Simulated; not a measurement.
Band structure of RbYS2

```
Rb Y S
1.0
     2.02220    1.16752    7.60890
    -2.02220    1.16752    7.60890
     0.00000   -2.33504    7.60890
Rb Y S
1 1 2
Direct
  0.00000 0.00000 0.00000
  0.50000 0.50000 0.50000
  0.23090 0.23090 0.23090
  0.76910 0.76910 0.76910
```

Atom numbers follow the list: Rb1, Y2, S3, S4.

Structure: COD 2105804, as refined from experiment and not relaxed.

These are results of DFT, PBE, all-electron LAPW, scalar-relativistic, not measurements.

The runs use a Γ-centred 8×8×8 k mesh, Fermi–Dirac smearing of 0.01 eV, basis error target 0.5 meV/atom, no spin polarisation.

Points in fractions of the reciprocal vectors of this cell: Γ (0, 0, 0), T (0.5, 0.5, 0.5), H2 (0.818, 0.182, 0.5), H0 (0.5, -0.182, 0.182), L (0.5, 0, 0), S0 (0.341, -0.341, 0), S2 (0.659, 0, 0.341), F (0.5, 0, 0.5). The path joins them by straight lines in the order Γ–T–H2–H0–L–Γ–S0–S2–F; legs that retrace an earlier one aren't tabulated. Energies are in eV from the top of the valence band.

Problem. Is there a gap, and where are the band edges?

Solution. 2.31 eV, indirect from Γ to F (0.5, 0, 0.5).

Problem. List the levels between -8 and 6 eV at the symmetry points.

Solution. 
Γ: -2.83, -1.60 (×2), -0.25, 0.00 (×2), 3.41, 3.51 (×2), 3.88, 5.50 (×2), 5.70
T: -2.37, -1.56 (×2), -1.04, -0.10 (×2), 3.57 (×2), 3.85, 4.31, 5.46
H2: -2.25, -2.18, -1.94, -1.18 (×2), -1.08, 3.66, 4.37, 4.61
H0: -2.25, -2.18, -1.94, -1.18 (×2), -1.08, 3.66, 4.37, 4.61
L: -2.77, -2.07, -1.34, -1.21, -1.07, -0.79, 2.75, 4.47, 5.04, 5.21
S0: -2.26, -2.16, -1.95, -1.20, -1.18, -1.06, 3.68, 4.46, 4.52
S2: -2.26, -2.16, -1.95, -1.20, -1.18, -1.06, 3.68, 4.46, 4.52
F: -3.03, -1.79, -1.50, -1.43, -0.67, -0.65, 2.31, 4.92, 5.16, 5.63, 5.76

Kohn–Sham gaps of semilocal functionals usually fall short of measured ones.

Run time: the run behind this (4 atoms in its input) took 53 s of wall time on one thread (processor not recorded). The program was a development build.
